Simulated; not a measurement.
**Vacancy hop by nudged elastic band: Ta$_{2}$C**

input.yaml:

```yaml
crystal:
  lattice:
    - [6.184583, 5.7e-07, 0.0]
    - [-3.09229, 5.35600685, 0.0]
    - [0.0, 0.0, 9.849452]
  atoms:
    - { symbol: Ta, position: [0.1655946, 0.33544409, 0.12907332] }
    - { symbol: Ta, position: [0.33324048, 0.16056926, 0.37429064] }
    - { symbol: C, position: [-0.00123772, -0.00401277, -0.00182995] }
    - { symbol: Ta, position: [0.16766754, 0.33385765, 0.62585669] }
    - { symbol: C, position: [0.0054477, 0.00182119, 0.49748163] }
    - { symbol: Ta, position: [0.16985011, 0.83948648, 0.12954785] }
    - { symbol: Ta, position: [0.33263149, 0.66562453, 0.37346296] }
    - { symbol: C, position: [0.00597463, 0.50359346, 0.00237023] }
    - { symbol: Ta, position: [0.16212346, 0.82687867, 0.62571299] }
    - { symbol: Ta, position: [0.32396333, 0.66302376, 0.87483918] }
    - { symbol: C, position: [0.0011647, 0.50309554, 0.49972572] }
    - { symbol: Ta, position: [0.66919755, 0.32986305, 0.12701091] }
    - { symbol: Ta, position: [0.83495196, 0.16441599, 0.37307705] }
    - { symbol: C, position: [0.49561033, -0.0053578, -0.00070963] }
    - { symbol: Ta, position: [0.66199805, 0.32632507, 0.62487859] }
    - { symbol: Ta, position: [0.83622977, 0.1664375, 0.87676467] }
    - { symbol: C, position: [0.50376296, -0.00102302, 0.49962739] }
    - { symbol: Ta, position: [0.67049909, 0.83070145, 0.12494072] }
    - { symbol: Ta, position: [0.83259346, 0.66769968, 0.37309348] }
    - { symbol: C, position: [0.49770052, 0.50073364, -0.0012324] }
    - { symbol: Ta, position: [0.66937843, 0.82985249, 0.62426282] }
    - { symbol: Ta, position: [0.84047241, 0.66478682, 0.87737421] }
    - { symbol: C, position: [0.49809005, 0.49656188, 0.50348974] }
kpoints:
  mp_grid: { grid: [3, 3, 2] }
magnetization:
  spin_polarized: false
scf:
  occupations: { method: cold, width: 0.15 }
hamiltonian:
  pseudopotentials: { kind: paw }
  xc: pbe
basis:
  ecutwfc: 420
neb:
  images: 3
  relax_end_points: true
  climbing: true
  f_tol: 0.05
  max_iterations: 40
  order_check: false
  final_atoms:
    - { symbol: Ta, position: [0.1655946, 0.33544409, 0.12907332] }
    - { symbol: Ta, position: [0.33324048, 0.16056926, 0.37429064] }
    - { symbol: C, position: [-0.00123772, -0.00401277, -0.00182995] }
    - { symbol: Ta, position: [0.16766754, 0.33385765, 0.62585669] }
    - { symbol: C, position: [0.0054477, 0.00182119, 0.49748163] }
    - { symbol: Ta, position: [0.16985011, 0.83948648, 0.12954785] }
    - { symbol: Ta, position: [0.33263149, 0.66562453, 0.37346296] }
    - { symbol: C, position: [0.00597463, 0.50359346, 0.00237023] }
    - { symbol: Ta, position: [0.16212346, 0.82687867, 0.62571299] }
    - { symbol: Ta, position: [0.32396333, 0.66302376, 0.87483918] }
    - { symbol: C, position: [0.0011647, 0.50309554, 0.49972572] }
    - { symbol: Ta, position: [0.33338515, 0.16502604, -0.12337106] }
    - { symbol: Ta, position: [0.83495196, 0.16441599, 0.37307705] }
    - { symbol: C, position: [0.49561033, -0.0053578, -0.00070963] }
    - { symbol: Ta, position: [0.66199805, 0.32632507, 0.62487859] }
    - { symbol: Ta, position: [0.83622977, 0.1664375, 0.87676467] }
    - { symbol: C, position: [0.50376296, -0.00102302, 0.49962739] }
    - { symbol: Ta, position: [0.67049909, 0.83070145, 0.12494072] }
    - { symbol: Ta, position: [0.83259346, 0.66769968, 0.37309348] }
    - { symbol: C, position: [0.49770052, 0.50073364, -0.0012324] }
    - { symbol: Ta, position: [0.66937843, 0.82985249, 0.62426282] }
    - { symbol: Ta, position: [0.84047241, 0.66478682, 0.87737421] }
    - { symbol: C, position: [0.49809005, 0.49656188, 0.50348974] }
```

Run with:

```bash
dft run input.yaml --threads 4 --pin off --max-ram 8192MiB --backend cpu --events-out ev --progress --plain --runs-dir out
```

Origin of the cell: a database entry, scaled a little.

The cell is 2×2×2 cells of Ta2C with one Ta taken out; atom 12 (Ta) hops into the empty site, 3.05 Å away before the end points are relaxed. All atoms were shaken by about 0.02 Å first.

Output (shortened):

```
SCF iter   1: F=—  HF=-151000.374650 eV  Δρ=9.42e-3  dr2=4.93e-1
SCF iter   2: F=—  HF=-151000.310624 eV  S|Δr|=    0.00e0  Δρ=4.57e-3  dr2=1.02e-1
SCF iter   3: F=—  HF=-151000.297589 eV  S|Δr|=    0.00e0  Δρ=1.36e-3  dr2=9.26e-3
[… 3 lines left out …]
SCF iter   7: F=—  HF=-151000.296186 eV  S|Δr|=    0.00e0  Δρ=1.79e-5  dr2=4.16e-6
SCF iter   8: F=—  HF=-151000.296186 eV  S|Δr|=    0.00e0  Δρ=7.26e-6  dr2=4.18e-7
SCF iter   9: F=-151000.296186 eV  HF=-151000.296186 eV  S|Δr|=    0.00e0  Δρ=2.73e-6  dr2=5.60e-8
NEB iter   1: max|band force component| = 1.617e1 eV/Å  barrier→ = 13.4622 eV  barrier← = 13.4622 eV  Δτ_max = 0.2000 Å  (47 SCF iters)
NEB iter   2: max|band force component| = 6.121e0 eV/Å  barrier→ = 7.6806 eV  barrier← = 7.6806 eV  Δτ_max = 0.1096 Å  (30 SCF iters)
NEB iter   3: max|band force component| = 1.486e0 eV/Å  barrier→ = 6.5440 eV  barrier← = 6.5440 eV  Δτ_max = 0.0432 Å  (26 SCF iters)
NEB iter   4: max|band force component| = 1.840e-1 eV/Å  barrier→ = 6.4462 eV  barrier← = 6.4462 eV  CI = image 2  Δτ_max = 0.0110 Å  (24 SCF iters)
NEB iter   5: max|band force component| = 1.240e-1 eV/Å  barrier→ = 6.4422 eV  barrier← = 6.4422 eV  CI = image 2  Δτ_max = 0.0071 Å  (20 SCF iters)
NEB iter   6: max|band force component| = 2.820e-2 eV/Å  barrier→ = 6.4416 eV  barrier← = 6.4416 eV  CI = image 2  Δτ_max = 0.0000 Å  (17 SCF iters)
--- NEB band (5 images, 6 band iterations, 164 SCF iterations, 57 more in tests of the images' electronic states and relaxations of end points) ---
  forward barrier  = 6.441627 eV
  backward barrier = 6.441633 eV
  lagrangian_above_aufbau_ev (what the smearing adds, to first order; not taken off the barriers): saddle image -0.021413 eV, end points -0.007447 and -0.007414 eV
  climbing image's point = of an order that was not read
  energies are F+E_penalty+E_count in eV, relative to image 0
  image     s (Å)  Δ vs image 0  max|band force component| (eV/Å)
      0    0.0000      0.000000                                 —
      1    0.8088      2.904904                          2.737e-2
  *   2    1.6175      6.441627                          1.267e-2
      3    2.4261      2.905913                          2.820e-2
      4    3.2348     -0.000006                                 —
```

The converged band:

```
image  path over all atoms (Å)  ΔF (eV)  Ta x     y  z (Å)
    0                     0.00    0.000  3.07  1.76   1.20
    1                     0.81    2.905  2.73  1.56   0.64
    2                     1.62    6.442  2.33  1.33   0.00
    3                     2.43    2.906  1.93  1.10  -0.63
    4                     3.23    0.000  1.58  0.90  -1.19
```

Highest image (2), forces in eV/Å:

```xyz
23
Lattice="6.185 0.000 0.000 -3.092 5.356 0.000 0.000 0.000 9.849" Properties=species:S:1:pos:R:3:forces:R:3 pbc="T T T" image=2
Ta   -0.120    1.826    1.264   -0.005    0.000   -0.007
Ta    1.580    0.901    3.612   -0.004   -0.002   -0.004
C     0.118    0.057    0.043    0.001    0.001   -0.006
Ta    0.025    1.758    6.152    0.007    0.005    0.001
C     0.016   -0.002    4.880   -0.004   -0.002    0.001
Ta   -1.561    4.322    1.264   -0.002   -0.005   -0.007
Ta    0.006    3.563    3.676    0.003    0.002    0.007
C    -1.651    2.606   -0.036   -0.001   -0.001    0.005
Ta   -1.548    4.482    6.152    0.008    0.003    0.001
Ta   -0.027    3.544    8.468   -0.004   -0.002   -0.013
C    -1.549    2.665    4.977    0.004    0.002   -0.001
Ta    2.326    1.332    0.003    0.000    0.000    0.000
Ta    4.627    0.906    3.704   -0.006   -0.006    0.000
C     3.291   -0.341    0.003   -0.007    0.011   -0.001
Ta    3.072    1.762    6.244    0.004    0.002    0.005
Ta    4.772    0.837    8.593    0.005   -0.001    0.006
C     3.091    0.006    4.928    0.002   -0.004    0.000
Ta    1.587    4.476    1.388    0.005    0.003    0.012
Ta    3.108    3.537    3.704   -0.008   -0.003    0.000
C     1.360    3.004    0.003    0.007   -0.011   -0.001
Ta    1.554    4.456    6.180   -0.002   -0.001   -0.006
Ta    3.121    3.697    8.593    0.002    0.005    0.006
C     1.561    2.657    4.928   -0.002    0.004    0.000
```

Barrier of this path: 6.44 eV forwards, 6.44 eV backwards, after 6 band iterations.

Caveats: no moments, though an odd count or open d shells may carry them; no spin-orbit coupling, though heavy elements are present; the k mesh is coarse if the cell is a metal; a small cell with a neutral vacancy and no spin, whose shape can make like sites unlike; the cell is held at a rescaled volume, and strain moves barriers; the hop was drawn among near neighbours and need not be the easiest path; few images and a loose tolerance, and neither the top nor the ends were tested for their order.

It ran for 6.6 min on 4 threads of Arm Neoverse V2, on a shared host, peak memory 2.2 GiB, from the program's own first density.
